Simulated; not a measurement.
ScCd: hydrostatic pressure series

Level of theory: DFT PBE, scalar-relativistic, plane waves, PAW. (420 eV cutoff, 12×12×12 k-mesh, Gaussian smearing of 0.10 eV, no spin polarisation)

Starting point, cell and atoms relaxed:

```
Sc Cd
1.0
     3.54295    0.00000    0.00000
     0.00000    3.54295    0.00000
     0.00000    0.00000    3.54295
Sc Cd
1 1
Direct
  0.50000 0.50000 0.50000
  0.00000 0.00000 0.00000
```

Cell and atoms are relaxed at each pressure within the symmetry of the start, at zero temperature, so transitions that lower the symmetry aren't seen. The k-mesh given is that at zero pressure and may differ at others. a, b and c are the lengths of the cell vectors above.

| P (GPa) | V (Å³/atom) | V/V0 | a (Å) | b (Å) | c (Å) |
| --- | --- | --- | --- | --- | --- |
| -1 | 22.58 | 1.015 | 3.561 | 3.561 | 3.561 |
| 0 | 22.24 | 1.000 | 3.543 | 3.543 | 3.543 |
| 1 | 21.91 | 0.985 | 3.526 | 3.526 | 3.526 |
| 4 | 21.09 | 0.948 | 3.481 | 3.481 | 3.481 |
| 12 | 19.46 | 0.875 | 3.389 | 3.389 | 3.389 |
| 25 | 17.74 | 0.798 | 3.286 | 3.286 | 3.286 |
| 50 | 15.69 | 0.705 | 3.154 | 3.154 | 3.154 |
| 90 | 13.77 | 0.619 | 3.020 | 3.020 | 3.020 |

**Question.** What bulk modulus and pressure derivative fit these points?

**Answer.** A third-order Birch–Murnaghan fit gives B0 = 69 GPa and B0' = 4.1.

Cost: 8 of the runs behind this (inputs of 2 atoms) took 3.8 to 50 s of wall time each (median 23 s), on 1 to 4 threads of AMD EPYC 7R43 (Zen 3), where recorded. Among them: PBE cell relaxation, 3.8 s on 4 threads. Some hosts were shared with other jobs. The program was a development build.
